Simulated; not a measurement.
Donors, acceptors and traps in ZnS (P6_3mc)

Plane-wave DFT, PBE, scalar-relativistic PAW potentials, cutoff 420 eV, no spin-orbit coupling; collinear spin where a cell may carry moments. Host ZnS (P6_3mc), Kohn–Sham gap 2.08 eV. Supercells of the given numbers of host atoms, atoms relaxed at the host's cell, one site and start each; cells this small leave errors of tenths of an eV. Charged cells carry image-charge and alignment terms; levels count from the valence band top.

```tsv
defect	host atoms	levels between neighbouring charges (eV)
Ca on a Zn site (b)	36	(+1/0) under the valence top, (0/-1) over the conduction bottom
Co on a Zn site (b)	36	(+1/0) under the valence top, (0/-1) 1.99
S vacancy (site b)	48	(+2/+1) 1.52, (+1/0) 0.69
Zn vacancy (site b)	48	(0/-1) 0.20, (-1/-2) 0.58
Fe on a Zn site (b)	48	(+1/0) 0.62, (0/-1) 2.01
Sn on a Zn site (b)	48	(+2/+1) 0.77, (+1/0) 1.03
```

Task: Which charge does each defect take with the Fermi level 0.1 eV inside either band edge, and what does it do to the carriers?

Result: A charge q is lowest where E(q) + qE_F is least, so a level marks the Fermi energy at which two charges cost the same; where a level to a lower charge lies under the one before it, the charge between is skipped.
- Ca on a Zn site (b): 0 near the valence top, 0 near the conduction bottom; neutral across this gap.
- Co on a Zn site (b): 0 near the valence top, 0 near the conduction bottom; neutral across this gap.
- S vacancy (site b): +2 near the valence top, 0 near the conduction bottom; deep donor.
- Zn vacancy (site b): 0 near the valence top, -2 near the conduction bottom; multiple acceptor, with at least one deep level in the gap and its lowest level within 0.2 eV of the valence band or below it (partly filled band).
- Fe on a Zn site (b): +1 near the valence top, 0 near the conduction bottom; deep donor.
- Sn on a Zn site (b): +2 near the valence top, 0 near the conduction bottom; deep donor.

Where marked, a charge state leaves a partly filled band, of the host or of a defect level that is degenerate or spread by the small cell, so the level is doubtful. Only the charges computed compete, so others of either sign may be missing and a defect may be amphoteric. A level outside the gap means that the carrier costs less in a host band than on the defect. Shallow levels can't be resolved in cells this small, and a functional that widens the gap moves the band edges away from deep levels, so a level near an edge here may be deep in the real crystal.

Cost: about 360 core-minutes for the runs cited, on Arm Neoverse V1, AMD EPYC 9R45 (Zen 5), Intel Xeon Platinum 8259CL (Skylake/Cascade Lake) (shared hosts).